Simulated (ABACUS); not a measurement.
# HRh (Fm-3m) in ABACUS: reference runs

Aim: a first look at HRh with PBE, on the cell as given and on a disturbed one.

All numbers are computed with ABACUS 3.10.1; they aren't measurements. Logs are shortened: lines on timing, memory, paths and dates and some standing lists are left out, and cuts for length are marked.

### Step 1. Starting point

Symmetry: Fm-3m, No. 225, cubic system. The conventional cell has a = 4.025 Å, b = 4.025 Å, c = 4.025 Å, α = 90.00°, β = 90.00°, γ = 90.00°. Rh (site symmetry m-3m) is surrounded by 6 H at 2.01 Å. H (site symmetry m-3m) has 6 Rh at 2.01 Å as nearest neighbours.

The cell comes from a database or a generator and needn't be the stable form of this composition.

### Step 2. Single point, PBE

INPUT reads:

```
INPUT_PARAMETERS
suffix              HRh
calculation         scf
basis_type          pw
pseudo_dir          ./
symmetry            1
dft_functional      pbe
ecutwfc             89
pseudo_rcut         10
nspin               1
nbands              13
ks_solver           dav
smearing_method     fd
smearing_sigma      0.00367493
scf_thr             1e-08
scf_nmax            100
mixing_type         broyden
mixing_beta         0.7
cal_force           1
cal_stress          1
kpar                4
```

STRU reads:

```
ATOMIC_SPECIES
Rh 102.9055 Rh.upf
H 1.0080 H.upf

LATTICE_CONSTANT
1.8897261246

LATTICE_VECTORS
0.0000000000 2.0124788818 2.0124788818
2.0124788818 0.0000000000 2.0124788818
2.0124788818 2.0124788818 0.0000000000

ATOMIC_POSITIONS
Direct

Rh
0.0
1
0.0000000000 0.0000000000 0.0000000000 1 1 1

H
0.0
1
0.5000000000 0.5000000000 0.5000000000 1 1 1
```

KPT reads:

```
K_POINTS
0
Gamma
11 11 11 0 0 0
```

Potentials or basis: PseudoDojo NC SR 0.4.1 PBE standard, plane waves.

The run is started by

```sh
OMP_NUM_THREADS=1 mpirun -np 4 abacus > log
```

running log:

```text
ABACUS v3.10.1

               Atomic-orbital Based Ab-initio Computation at UStc

 ------------------------------------------------------------------------------------

 READING GENERAL INFORMATION
                           global_out_dir = OUT.HRh/
                           global_in_card = INPUT
                               pseudo_dir = ./
                              orbital_dir =
                                    DSIZE = 4
                                    GSIZE = 1

 READING UNITCELL INFORMATION
                                    ntype = 2
                  lattice constant (Bohr) = 1.88973
              lattice constant (Angstrom) = 1

 READING ATOM TYPE 1
                               atom label = Rh
                      L=0, number of zeta = 1
                      L=1, number of zeta = 1
                      L=2, number of zeta = 1
             number of atom for this type = 1

 READING ATOM TYPE 2
                               atom label = H
                      L=0, number of zeta = 1
                      L=1, number of zeta = 1
                      L=2, number of zeta = 1
             number of atom for this type = 1

                        TOTAL ATOM NUMBER = 2
DIRECT COORDINATES
    atom                   x                   y                   z     mag                  vx                  vy                  vz
taud_Rh1            0.0000000000        0.0000000000        0.0000000000  0.0000        0.0000000000        0.0000000000        0.0000000000
taud_H1            0.5000000000        0.5000000000        0.5000000000  0.0000        0.0000000000        0.0000000000        0.0000000000

                          Volume (Bohr^3) = 110.007
                             Volume (A^3) = 16.3013

 Lattice vectors: (Cartesian coordinate: in unit of a_0)
                   +0            +2.01248            +2.01248
             +2.01248                  +0            +2.01248
             +2.01248            +2.01248                  +0
 Reciprocal vectors: (Cartesian coordinate: in unit of 2 pi/a_0)
             -0.24845            +0.24845            +0.24845
             +0.24845            -0.24845            +0.24845
             +0.24845            +0.24845            -0.24845
 The esolver type has been set to : ksdft_pw

                PAO radial cut off (Bohr) = 10

 Read in pseudopotential file is Rh.upf
                     pseudopotential type = NC
          exchange-correlation functional = PBE
                 nonlocal core correction = 1
                        valence electrons = 17
                                     lmax = 2
                           number of zeta = 4
                     number of projectors = 6
                           L of projector = 0
                           L of projector = 0
                           L of projector = 1
[... 192 lines left out ...]

 number of pseudo atomic orbitals for H is 1
WARNING: norm of atomic wavefunction # 1 of atomic type H is 0.999995, renormalized

 -------------------------------------------
 SELF-CONSISTENT
 -------------------------------------------
                                 init_chg = atomic

 PW ALGORITHM --------------- ION=   1  ELEC=   1--------------------------------
 Notice: Threshold on eigenvalues was too large.
 hsover_error=0.18 > DRHO=0.116662
 Origin diag ethr = 0.01
 New diag ethr = 0.000648123

 Density error is 0.117962460332
                          Error Threshold = 0.000648122724365
----------------------------------------------------------
     Energy           Rydberg                 eV
----------------------------------------------------------
 E_KohnSham     -235.6901617821      -3206.7291627790
 E_Harris       -239.2873734891      -3255.6717389065
 E_Fermi        1.5498923221         21.0873668670
----------------------------------------------------------
[... 51 lines left out ...]
 Density error is 1.07597483221e-09
                          Error Threshold = 1.40604658315e-09
----------------------------------------------------------
     Energy           Rydberg                 eV
----------------------------------------------------------
 E_KohnSham     -235.7373356688      -3207.3709964344
 E_KS(sigma->0) -235.7366365437      -3207.3614843488
 E_Harris       -235.7370519160      -3207.3671357788
 E_band         -8.2307259249        -111.9847712550
 E_one_elec     -59.0440946952       -803.3361211058
 E_Hartree      41.5946222519        565.9238687837
 E_xc           -38.6061164701       -525.2631616454
 E_Ewald        -179.6803485051      -2444.6765582957
 E_entropy(-TS) -0.0013982503        -0.0190241712
 E_descf        0.0000000000         0.0000000000
 E_exx          0.0000000000         0.0000000000
 E_Fermi        1.4649005916         19.9309950492
----------------------------------------------------------

 charge density convergence is achieved
 final etot is -3207.3709964 eV
 EFERMI = 19.930995049 eV

 STATE ENERGY(eV) AND OCCUPATIONS    NSPIN == 1
 1/14 kpoint (Cartesian) = 0.0000 0.0000 0.0000 (1471 pws)
       1       -58.6171     0.00150263
       2       -26.3028     0.00150263
       3       -26.3028     0.00150263
       4       -26.3028     0.00150263
       5        9.14512     0.00150263
       6        17.1053     0.00150263
       7        17.1053     0.00150263
       8        17.1053     0.00150263
       9        18.6307     0.00150263
      10        18.6307     0.00150263
      11        31.3611        0.00000
      12        35.1128        0.00000
      13        36.8964        0.00000
[... 61 lines left out ...]
 6/14 kpoint (Cartesian) = 0.11293 0.11293 0.11293 (1544 pws)
       1       -58.5624      0.0120210
       2       -26.7291      0.0120210
       3       -26.3608      0.0120210
       4       -26.3608      0.0120210
       5        13.7742      0.0120210
       6        14.8288      0.0120210
       7        16.7928      0.0120210
       8        16.7928      0.0120210
       9        19.9027     0.00766910
      10        19.9027     0.00766910
      11        25.9123    1.33991e-54
      12        29.9659        0.00000
      13        38.5180        0.00000

[... levels at 8 further k points ...]

------------------------------------------------------------------------------------------
 TOTAL-FORCE (eV/Angstrom)
------------------------------------------------------------------------------------------
                       Rh1         0.0000000000         0.0000000000         0.0000000000
                        H1         0.0000000000         0.0000000000         0.0000000000
------------------------------------------------------------------------------------------

----------------------------------------------------------------
 TOTAL-STRESS (KBAR)
----------------------------------------------------------------
        26.0465141681         0.0000000000         0.0000000000
        -0.0000000000        26.0465141681         0.0000000000
        -0.0000000000         0.0000000000        26.0465141681
----------------------------------------------------------------
 TOTAL-PRESSURE: 26.046514 KBAR

 --------------------------------------------
 !FINAL_ETOT_IS -3207.3709964343975116 eV
 --------------------------------------------
```

Wall time 4.3 s (4 MPI ranks of AMD EPYC 7R13 (Zen 3), shared host); peak memory 0.28 GiB.

Results:

```yaml
Free_energy: -3207.3710 eV
Pressure: 2.6 GPa
Band_gap_on_the_k_mesh: none (metal or under the smearing width)
```

Levels at points of the mesh, in eV from the Fermi level:
```tsv
k point	band 6	band 7	band 8	band 9	band 10
(0.00, 0.00, 0.00)	-2.83	-2.83	-2.83	-1.30	-1.30
```

### Step 3. Single point, PBE (atoms moved at random, drawn with an rms of 0.05 Å)

INPUT is that of step 2.

Changes to STRU since step 2:

```diff
@@ -18,3 +18,3 @@
 1
-0.0000000000 0.0000000000 0.0000000000 1 1 1
+0.0067790000 -0.0211260000 -0.0170640000 1 1 1
 
@@ -23,2 +23,2 @@
 1
-0.5000000000 0.5000000000 0.5000000000 1 1 1
+0.4889540000 0.5164380000 0.5003590000 1 1 1
```

KPT is that of step 2.

Potentials or basis: PseudoDojo NC SR 0.4.1 PBE standard, plane waves.

The run is started by

```sh
OMP_NUM_THREADS=1 mpirun -np 4 abacus > log
```

running log:

```text
ABACUS v3.10.1

               Atomic-orbital Based Ab-initio Computation at UStc

 ------------------------------------------------------------------------------------

 READING GENERAL INFORMATION
                           global_out_dir = OUT.HRh/
                           global_in_card = INPUT
                               pseudo_dir = ./
[... 8 lines left out ...]

 READING ATOM TYPE 1
                               atom label = Rh
                      L=0, number of zeta = 1
                      L=1, number of zeta = 1
                      L=2, number of zeta = 1
             number of atom for this type = 1

 READING ATOM TYPE 2
                               atom label = H
                      L=0, number of zeta = 1
                      L=1, number of zeta = 1
                      L=2, number of zeta = 1
             number of atom for this type = 1

                        TOTAL ATOM NUMBER = 2
DIRECT COORDINATES
    atom                   x                   y                   z     mag                  vx                  vy                  vz
taud_Rh1            0.0067790000        0.9788740000        0.9829360000  0.0000        0.0000000000        0.0000000000        0.0000000000
taud_H1            0.4889540000        0.5164380000        0.5003590000  0.0000        0.0000000000        0.0000000000        0.0000000000

                          Volume (Bohr^3) = 110.007
                             Volume (A^3) = 16.3013

 Lattice vectors: (Cartesian coordinate: in unit of a_0)
                   +0            +2.01248            +2.01248
             +2.01248                  +0            +2.01248
             +2.01248            +2.01248                  +0
 Reciprocal vectors: (Cartesian coordinate: in unit of 2 pi/a_0)
             -0.24845            +0.24845            +0.24845
             +0.24845            -0.24845            +0.24845
             +0.24845            +0.24845            -0.24845
 The esolver type has been set to : ksdft_pw

                PAO radial cut off (Bohr) = 10
[... 221 lines left out ...]
----------------------------------------------------------
     Energy           Rydberg                 eV
----------------------------------------------------------
 E_KohnSham     -235.6893248136      -3206.7177752376
 E_Harris       -239.3015057377      -3255.8640180128
 E_Fermi        1.5491112074         21.0767392565
----------------------------------------------------------
[... 51 lines left out ...]
 Density error is 1.11369685375e-09
                          Error Threshold = 1.4211167907e-09
----------------------------------------------------------
     Energy           Rydberg                 eV
----------------------------------------------------------
 E_KohnSham     -235.7371784711      -3207.3688576498
 E_KS(sigma->0) -235.7364830661      -3207.3593961790
 E_Harris       -235.7369320868      -3207.3655054193
 E_band         -8.2443419310        -112.1700265218
 E_one_elec     -59.0930072222       -804.0016101775
 E_Hartree      41.6135755002        566.1817409553
 E_xc           -38.6081360406       -525.2906393120
 E_Ewald        -179.6482198983      -2444.2394261740
 E_entropy(-TS) -0.0013908101        -0.0189229417
 E_descf        0.0000000000         0.0000000000
 E_exx          0.0000000000         0.0000000000
 E_Fermi        1.4641241303         19.9204307518
----------------------------------------------------------

 charge density convergence is achieved
 final etot is -3207.3688576 eV
 EFERMI = 19.920430752 eV

 STATE ENERGY(eV) AND OCCUPATIONS    NSPIN == 1
 1/167 kpoint (Cartesian) = 0.0000 0.0000 0.0000 (1471 pws)
       1       -58.6265     0.00150263
       2       -26.3195     0.00150263
       3       -26.3095     0.00150263
       4       -26.3084     0.00150263
       5        9.14683     0.00150263
       6        17.0873     0.00150263
       7        17.0894     0.00150263
       8        17.1026     0.00150263
       9        18.6043     0.00150263
      10        18.6279     0.00150263
      11        31.1885        0.00000
      12        35.0986        0.00000
      13        36.9385        0.00000
[... 61 lines left out ...]
 6/167 kpoint (Cartesian) = -0.11293 0.11293 0.11293 (1544 pws)
       1       -58.5717     0.00300526
       2       -26.7403     0.00300526
       3       -26.3726     0.00300526
       4       -26.3670     0.00300526
       5        13.7255     0.00300526
       6        14.8060     0.00300526
       7        16.7925     0.00300526
       8        16.8460     0.00300526
       9        19.8900     0.00194665
      10        19.8943     0.00188625
      11        25.9083    2.93748e-55
      12        30.0440        0.00000
      13        38.4626        0.00000

[... levels at 161 further k points ...]

------------------------------------------------------------------------------------------
 TOTAL-FORCE (eV/Angstrom)
------------------------------------------------------------------------------------------
                       Rh1         0.0441302575        -0.0001922884         0.0105954053
                        H1        -0.0441302575         0.0001922884        -0.0105954053
------------------------------------------------------------------------------------------

----------------------------------------------------------------
 TOTAL-STRESS (KBAR)
----------------------------------------------------------------
        36.0430574085         0.0083188475        -0.4071855215
         0.0083188475        28.3565744970         0.0011071515
        -0.4071855215         0.0011071515        29.3227476749
----------------------------------------------------------------
 TOTAL-PRESSURE: 31.240793 KBAR

 --------------------------------------------
 !FINAL_ETOT_IS -3207.3688576498366274 eV
 --------------------------------------------
```

stdout:

```text
ABACUS v3.10.1

               Atomic-orbital Based Ab-initio Computation at UStc                    Local thread limit: 128

[... 34 lines left out ...]
 TOTAL-STRESS (KBAR)
----------------------------------------------------------------
        36.0430574085         0.0083188475        -0.4071855215
         0.0083188475        28.3565744970         0.0011071515
        -0.4071855215         0.0011071515        29.3227476749
----------------------------------------------------------------
 TOTAL-PRESSURE: 31.240793 KBAR
```

Wall time 41 s (4 MPI ranks of AMD EPYC 7R13 (Zen 3), shared host); peak memory 0.48 GiB.

What came out:

| Quantity | Value |
| --- | --- |
| Free energy | -3207.3689 eV |
| Pressure | 3.1 GPa |
| Largest force | 0.045 eV/Å |
| Band gap on the k mesh | none (metal or under the smearing width) |

Forces in eV/Å, atoms in the order of the input:
```
Rh   0.044  0.000  0.011
H   -0.044  0.000 -0.011
```

Stress tensor (GPa, compression positive):
```
 3.60  0.00 -0.04
 0.00  2.84  0.00
-0.04  0.00  2.93
```
